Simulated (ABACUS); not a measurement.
# ScTe (P6_3/mmc) in ABACUS: equation of state

Aim: energy against volume of ScTe in PBE, for its equilibrium volume and stiffness.

All numbers are computed with ABACUS 3.10.1; they aren't measurements. Logs are shortened: lines on timing, memory, paths and dates and some standing lists are left out, and cuts for length are marked.

## (1) Starting point

It takes space group P6_3/mmc (No. 194, hexagonal). Conventional cell: a = 4.122 Å, b = 4.122 Å, c = 6.735 Å, α = 90.00°, β = 90.00°, γ = 120.00°. Te (site symmetry -6m2) has 6 Sc at 2.92 Å as nearest neighbours. Sc (site symmetry -3m) has 6 Te at 2.92 Å as nearest neighbours.

## (2) Equation of state, PBE, 23.29 Å³/atom (volume scaled by 0.94)

Contents of INPUT:

```
INPUT_PARAMETERS
suffix              ScTe
calculation         scf
basis_type          pw
pseudo_dir          ./
symmetry            1
dft_functional      pbe
ecutwfc             83
pseudo_rcut         10
nspin               1
nbands              33
ks_solver           dav
smearing_method     fd
smearing_sigma      0.00367493
scf_thr             1e-08
scf_nmax            100
mixing_type         broyden
mixing_beta         0.7
cal_force           1
cal_stress          1
kpar                4
```

Contents of STRU:

```
ATOMIC_SPECIES
Te 127.6000 Te.upf
Sc 44.9559 Sc.upf

LATTICE_CONSTANT
1.8897261246

LATTICE_VECTORS
4.0378539401 0.0000000000 0.0000000000
-2.0189269701 3.4968840889 0.0000000000
0.0000000000 0.0000000000 6.5975124422

ATOMIC_POSITIONS
Direct

Te
0.0
2
0.6666666667 0.3333333333 0.7500000000 1 1 1
0.3333333333 0.6666666667 0.2500000000 1 1 1

Sc
0.0
2
0.0000000000 0.0000000000 0.5000000000 1 1 1
0.0000000000 0.0000000000 0.0000000000 1 1 1
```

Contents of KPT:

```
K_POINTS
0
Gamma
8 8 4 0 0 0
```

Potentials or basis: PseudoDojo NC SR 0.4.1 PBE standard, plane waves.

Run with:

```
OMP_NUM_THREADS=1 mpirun -np 4 abacus > log
```

running log:

```text
ABACUS v3.10.1

               Atomic-orbital Based Ab-initio Computation at UStc

 ------------------------------------------------------------------------------------

 READING GENERAL INFORMATION
                           global_out_dir = OUT.ScTe/
                           global_in_card = INPUT
                               pseudo_dir = ./
                              orbital_dir =
                                    DSIZE = 4
                                    GSIZE = 1

 READING UNITCELL INFORMATION
                                    ntype = 2
                  lattice constant (Bohr) = 1.88973
              lattice constant (Angstrom) = 1

 READING ATOM TYPE 1
                               atom label = Te
                      L=0, number of zeta = 1
                      L=1, number of zeta = 1
                      L=2, number of zeta = 1
             number of atom for this type = 2

 READING ATOM TYPE 2
                               atom label = Sc
                      L=0, number of zeta = 1
                      L=1, number of zeta = 1
                      L=2, number of zeta = 1
             number of atom for this type = 2

                        TOTAL ATOM NUMBER = 4
DIRECT COORDINATES
    atom                   x                   y                   z     mag                  vx                  vy                  vz
taud_Te1            0.6666666667        0.3333333333        0.7500000000  0.0000        0.0000000000        0.0000000000        0.0000000000
taud_Te2            0.3333333333        0.6666666667        0.2500000000  0.0000        0.0000000000        0.0000000000        0.0000000000
taud_Sc1            0.0000000000        0.0000000000        0.5000000000  0.0000        0.0000000000        0.0000000000        0.0000000000
taud_Sc2            0.0000000000        0.0000000000        0.0000000000  0.0000        0.0000000000        0.0000000000        0.0000000000

                          Volume (Bohr^3) = 628.65
                             Volume (A^3) = 93.1562

 Lattice vectors: (Cartesian coordinate: in unit of a_0)
             +4.03785                  +0                  +0
             -2.01893            +3.49688                  +0
                   +0                  +0            +6.59751
 Reciprocal vectors: (Cartesian coordinate: in unit of 2 pi/a_0)
            +0.247656           +0.142984                  -0
                   -0           +0.285969                  -0
                   +0                  -0           +0.151572
 The esolver type has been set to : ksdft_pw

                PAO radial cut off (Bohr) = 10

 Read in pseudopotential file is Te.upf
                     pseudopotential type = NC
          exchange-correlation functional = PBE
                 nonlocal core correction = 1
                        valence electrons = 16
                                     lmax = 2
                           number of zeta = 3
                     number of projectors = 6
                           L of projector = 0
                           L of projector = 0
                           L of projector = 1
                           L of projector = 1
                           L of projector = 2
                           L of projector = 2
                PAO radial cut off (Bohr) = 10

 Read in pseudopotential file is Sc.upf
                     pseudopotential type = NC
          exchange-correlation functional = PBE
                 nonlocal core correction = 1
                        valence electrons = 11
                                     lmax = 2
                           number of zeta = 4
                     number of projectors = 6
                           L of projector = 0
                           L of projector = 0
                           L of projector = 1
                           L of projector = 1
                           L of projector = 2
                           L of projector = 2
     initial pseudo atomic orbital number = 38

 SETUP THE ELECTRONS NUMBER
            electron number of element Te = 16
      total electron number of element Te = 32
            electron number of element Sc = 11
      total electron number of element Sc = 22
            AUTOSET number of electrons:  = 54
                           occupied bands = 27
                                   NBANDS = 33
                                   NLOCAL = 36

%%%%%%%%%%%%%%%%%%%%%%%%%%%%%%%%%%%%%%%%%%%%%%%%%%%%%%%%%%%%%%%%%%%%%%%%%%%%%%%%%%%%%%%%%%%%%%%%%%%%%%%%%%
 Warning: the number of valence electrons in pseudopotential > 6 for Te: [Kr] 4d10 5s2 5p4
 Warning: the number of valence electrons in pseudopotential > 3 for Sc: [Ar] 3d1 4s2
 Pseudopotentials with additional electrons can yield (more) accurate outcomes, but may be less efficient.
 If you're confident that your chosen pseudopotential is appropriate, you can safely ignore this warning.
%%%%%%%%%%%%%%%%%%%%%%%%%%%%%%%%%%%%%%%%%%%%%%%%%%%%%%%%%%%%%%%%%%%%%%%%%%%%%%%%%%%%%%%%%%%%%%%%%%%%%%%%%%

 SETUP THE PLANE WAVE BASIS
 energy cutoff for charge/potential (unit:Ry) = 332
            fft grid for charge/potential = [ 45, 45, 75 ]
                        fft grid division = [ 1, 1, 1 ]
        big fft grid for charge/potential = [ 45, 45, 75 ]
                                     nbxx = 151875
                                     nrxx = 151875

 SETUP PLANE WAVES FOR CHARGE/POTENTIAL
                    number of plane waves = 64213
                         number of sticks = 1345

 PARALLEL PW FOR CHARGE/POTENTIAL
     PROC   COLUMNS(POT)             PW
        1           1345          64213
 --------------- sum -------------------
        1           1345          64213
                            number of |g| = 2889
                                  max |g| = 30.0298
                                  min |g| = 0

----------- Double Check Mixing Parameters Begin ------------
mixing_type: broyden
mixing_beta: 0.7
mixing_gg0: 1
mixing_gg0_min: 0.1
mixing_ndim: 8
----------- Double Check Mixing Parameters End ------------

[... 24 lines left out ...]
              PURE POINT GROUP OPERATIONS = 12
                   SPACE GROUP OPERATIONS = 24
                                       C2 = 3
                                       C3 = 2
                                       C4 = 0
                                       C6 = 0
                                       S1 = 3
                                       S3 = 0
                                       S4 = 0
                                       S6 = 2
                              POINT GROUP = D_3d
                                       C2 = 7
                                       C3 = 2
                                       C4 = 0
                                       C6 = 2
                                       S1 = 7
                                       S3 = 2
                                       S4 = 0
                                       S6 = 2
               POINT GROUP IN SPACE GROUP = D_6h

 SETUP K-POINTS
                                    nspin = 1
                   Input type of k points = Monkhorst-Pack(Gamma)
                                   nkstot = 256
                       right hand lattice = 1
(for reciprocal lattice: )
                             BRAVAIS TYPE = 4
                     BRAVAIS LATTICE NAME = 04. Hexagonal cell
                                    ibrav = 4
                       right hand lattice = 1
(for k-lattice: )
                             BRAVAIS TYPE = 4
                     BRAVAIS LATTICE NAME = 04. Hexagonal cell
                                    ibrav = 4
                       right hand lattice = 1
                        ROTATION MATRICES = 24
                               nkstot_ibz = 30
K-POINTS REDUCTION ACCORDING TO SYMMETRY
     IBZ    DIRECT_X    DIRECT_Y    DIRECT_Z  WEIGHT  ibz2bz
       1  0.00000000  0.00000000  0.00000000  0.0039       0
       2 -0.12500000  0.12500000  0.00000000  0.0234       1
       3 -0.25000000  0.25000000  0.00000000  0.0234       2
       4 -0.37500000  0.37500000  0.00000000  0.0234       3
       5  0.50000000  0.50000000  0.00000000  0.0117       4
       6 -0.12500000  0.25000000  0.00000000  0.0234       9
[... 22 lines left out ...]
      29  0.50000000  0.25000000  0.50000000  0.0234     146
      30  0.37500000  0.37500000  0.50000000  0.0234     147

                               nkstot now = 30
[... K-POINTS DIRECT COORDINATES: 30 rows ...]

           k-point number in this process = 8
       minimum distributed K point number = 7
[... stars of the k points ...]

[... K-POINTS CARTESIAN COORDINATES: 8 rows ...]

[... K-POINTS DIRECT COORDINATES: 8 rows ...]

 SETUP PLANE WAVES FOR WAVE FUNCTIONS
     energy cutoff for wavefunc (unit:Ry) = 83
              fft grid for wave functions = [ 45, 45, 75 ]
                    number of plane waves = 10383
                         number of sticks = 397

 PARALLEL PW FOR WAVE FUNCTIONS
     PROC   COLUMNS(POT)             PW
        1            397          10383
 --------------- sum -------------------
        1            397          10383

 SETUP NONLOCAL PSEUDOPOTENTIALS IN PLANE WAVE BASIS
 Te non-local projectors:
 projector 1 L=0
 projector 2 L=0
 projector 3 L=1
 projector 4 L=1
 projector 5 L=2
 projector 6 L=2
 Sc non-local projectors:
 projector 1 L=0
 projector 2 L=0
 projector 3 L=1
 projector 4 L=1
 projector 5 L=2
 projector 6 L=2
      TOTAL NUMBER OF NONLOCAL PROJECTORS = 72

 Init Non-Local PseudoPotential table :
 Init Non-Local-Pseudopotential done.

                                     npwx = 8049

 Make real space PAO into reciprocal space.
       max mesh points in Pseudopotential = 1001
     dq(describe PAO in reciprocal space) = 0.01
                                    max q = 1098

 number of pseudo atomic orbitals for Te is 3
WARNING: norm of atomic wavefunction # 3 of atomic type Te is 0.999974, renormalized

 number of pseudo atomic orbitals for Sc is 4
WARNING: norm of atomic wavefunction # 3 of atomic type Sc is 0.999925, renormalized
WARNING: norm of atomic wavefunction # 4 of atomic type Sc is 0.999377, renormalized

 -------------------------------------------
 SELF-CONSISTENT
 -------------------------------------------
                                 init_chg = atomic

 PW ALGORITHM --------------- ION=   1  ELEC=   1--------------------------------

 Notice: Threshold on eigenvalues was too large.
 hsover_error=0.54 > DRHO=0.0428378
 Origin diag ethr = 0.01
 New diag ethr = 7.93292e-05

 Density error is 0.043392344026
                          Error Threshold = 7.93292419772e-05
----------------------------------------------------------
     Energy           Rydberg                 eV
----------------------------------------------------------
 E_KohnSham     -613.3369466848      -8344.8772688353
 E_Harris       -613.6163202638      -8348.6783413803
 E_Fermi        0.9658407853         13.1409380408
----------------------------------------------------------
[... 63 lines left out ...]
 Density error is 2.30761003301e-09
                          Error Threshold = 1.63568372385e-10
----------------------------------------------------------
     Energy           Rydberg                 eV
----------------------------------------------------------
 E_KohnSham     -613.3412220314      -8344.9354379096
 E_KS(sigma->0) -613.3406200241      -8344.9272471812
 E_Harris       -613.3411211067      -8344.9340647590
 E_band         -50.5131294895       -687.2663848692
 E_one_elec     -226.9301948631      -3087.5436983882
 E_Hartree      135.1327674582       1838.5756239408
 E_xc           -131.4748371319      -1788.8069286164
 E_Ewald        -390.0677534801      -5307.1440533890
 E_entropy(-TS) -0.0012040144        -0.0163814568
 E_descf        0.0000000000         0.0000000000
 E_exx          0.0000000000         0.0000000000
 E_Fermi        0.9751293237         13.2673150887
----------------------------------------------------------

 charge density convergence is achieved
 final etot is -8344.9354379 eV
 EFERMI = 13.267315089 eV

 STATE ENERGY(eV) AND OCCUPATIONS    NSPIN == 1
 1/8 kpoint (Cartesian) = 0.0000 0.0000 0.0000 (8005 pws)
       1       -36.8444     0.00781250
       2       -36.8250     0.00781250
       3       -24.5349     0.00781250
       4       -24.5349     0.00781250
       5       -24.5332     0.00781250
       6       -24.5332     0.00781250
[... 200 lines left out ...]
      32        15.0069    3.64071e-17
      33        15.6545    8.62585e-23

[... levels at 2 further k points ...]

------------------------------------------------------------------------------------------
 TOTAL-FORCE (eV/Angstrom)
------------------------------------------------------------------------------------------
                       Te1         0.0000000000         0.0000000000         0.0000000000
                       Te2         0.0000000000         0.0000000000         0.0000000000
                       Sc1         0.0000000000         0.0000000000         0.0000000000
                       Sc2         0.0000000000         0.0000000000         0.0000000000
------------------------------------------------------------------------------------------

----------------------------------------------------------------
 TOTAL-STRESS (KBAR)
----------------------------------------------------------------
        74.4090551571         0.0000000011         0.0000000000
         0.0000000011        74.4090551570        -0.0000000000
         0.0000000000         0.0000000000       101.9472085218
----------------------------------------------------------------
 TOTAL-PRESSURE: 83.588440 KBAR

 --------------------------------------------
 !FINAL_ETOT_IS -8344.9354379095711920 eV
 --------------------------------------------
```

Wall time 51 s (4 MPI ranks of Intel Xeon Platinum 8259CL at 2.50GHz (Skylake/Cascade Lake), shared host); peak memory 0.8 GiB.

Results:

```
Free energy            : -8344.9354 eV
Pressure               : 8.4 GPa
Band gap on the k mesh : none (metal or under the smearing width)
```

Caveat: there are fewer bands than atomic start orbitals, so a level may be missed at k points of high symmetry.

## (3) Equation of state, PBE, 23.78 Å³/atom (volume scaled by 0.96)

INPUT is that of step 2.

STRU, as its differences from that of step 2:

```diff
@@ -8,5 +8,5 @@
 LATTICE_VECTORS
-4.0378539401 0.0000000000 0.0000000000
--2.0189269701 3.4968840889 0.0000000000
-0.0000000000 0.0000000000 6.5975124422
+4.0662904682 0.0000000000 0.0000000000
+-2.0331452341 3.5215108446 0.0000000000
+0.0000000000 0.0000000000 6.6439753282
```

KPT is that of step 2.

Potentials or basis: PseudoDojo NC SR 0.4.1 PBE standard, plane waves.

Run with:

```
OMP_NUM_THREADS=1 mpirun -np 4 abacus > log
```

Run time: 50 s. Hardware: 4 MPI ranks of Intel Xeon Platinum 8259CL at 2.50GHz (Skylake/Cascade Lake), shared host; peak memory 0.8 GiB.

Results (log left out):

* Free energy: -8345.0266 eV
* Pressure: 6.4 GPa
* Band gap on the k mesh: none (metal or under the smearing width)

Caveat: there are fewer bands than atomic start orbitals, so a level may be missed at k points of high symmetry.

[end of part 1 of 2]
